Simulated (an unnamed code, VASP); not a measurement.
## Two plane-wave programs on SiRu

File INCAR:

```
ALGO = Normal
EDIFF = 1E-6
ENCUT = 520
GGA = RP
ISIF = 2
ISMEAR = 0
IVDW = 13
LASPH = True
LCHARG = False
LDAU = True
LDAUJ = 0 0
LDAUL = 2 -1
LDAUPRINT = 1
LDAUTYPE = 2
LDAUU = 3 0
LMAXMIX = 4
LREAL = False
LWAVE = False
NBANDS = 16
NELM = 150
PREC = Accurate
SIGMA = 0.05
```

KPOINTS

```
k-points
0
Gamma
  9 9 9
```

POSCAR

```
SiRu
1.0
    2.9544985242      0.0000000000      0.0000000000
    0.0000000000      2.9544985242      0.0000000000
    0.0000000000      0.0000000000      2.9544985242
Ru Si
1 1
Direct
    0.0000000000      0.0000000000      0.0000000000
    0.5000000000      0.5000000000      0.5000000000
```

Contents of input.yaml:

```yaml
crystal:
  lattice:
    - [2.9544985242, 0.0, 0.0]
    - [0.0, 2.9544985242, 0.0]
    - [0.0, 0.0, 2.9544985242]
  atoms:
    - { symbol: Ru, position: [0.0, 0.0, 0.0] }
    - { symbol: Si, position: [0.5, 0.5, 0.5] }
hamiltonian:
  xc: rpbe
  pseudopotentials: { kind: paw }
  dispersion: d4
  hubbard:
    sites: [{ species: Ru, l: d, u_eff: 3.0 }]
    projectors: ortho-atomic
kpoints:
  mp_grid: { grid: [9, 9, 9] }
scf:
  occupations: { method: gaussian, width: 0.05 }
output:
  forces: true
  stress: true
  eigenvalues: true
```

Change from the starting cell: volume scaled by 1.04.

Alike in both runs: task single point; functional RPBE; dispersion D4; k mesh 9 × 9 × 9; occupations gaussian, width 0.05 eV; no spin polarisation; Hubbard terms Ru d U = 3.0 eV.

```csv
,VASP,unnamed code
version,VASP 6.6.1,unnamed code
potentials or method,"VASP PAW PBE potentials, release 64 (Ru_pv, Si)",unnamed-code PAW
plane-wave cutoff (eV),520,420
valence electrons in the cell,18,20
```

VASP gave:

| Property | Result |
| --- | --- |
| gap on the k mesh at the Fermi level (eV) | none |
| pressure (GPa) | -16.8 |
| dispersion energy (meV/atom) | -1042.8 |

Question: Estimate the unnamed code's values.

Answer: gap on the k mesh at the Fermi level (eV): none; pressure (GPa): -16.0; dispersion energy (meV/atom): -1042.9.

The programs project onto different local orbitals, so the same U acts differently. A gap of «none» marks a metal or a gap that the smearing closes. The two sets of potentials don't hold the same shells in valence.

Caveats: U without spin polarisation on a metal has little footing; pairwise dispersion overbinds metals, which lowers pressure and volume; the U is typed as a test and isn't derived for this compound; the PAW data sets were made with another functional, which shifts forces and pressure a little (VASP); the PAW data sets come from PBE, with cores solved anew for the run's functional, which leaves a small shift of forces and pressure (unnamed code).

Cost of the runs:

|  | VASP | unnamed code |
| --- | --- | --- |
| wall time | not given | 0.98 s |
| run on | 1 core | 1 thread |
| processor | Intel Xeon Platinum 8488C (Sapphire Rapids) | Intel Xeon 6975P-C (Granite Rapids) |
| launch command | `mpirun -np 1 vasp_std > vasp.out` | `dft run input.yaml --threads 1 --pin off --max-ram 2560MiB --backend cpu --events-out ev --progress --plain --runs-dir out` |

Each time is that of a single run on a host shared with other jobs, which can slow it. A run may also have computed things that aren't shown. The unnamed code was a development build.
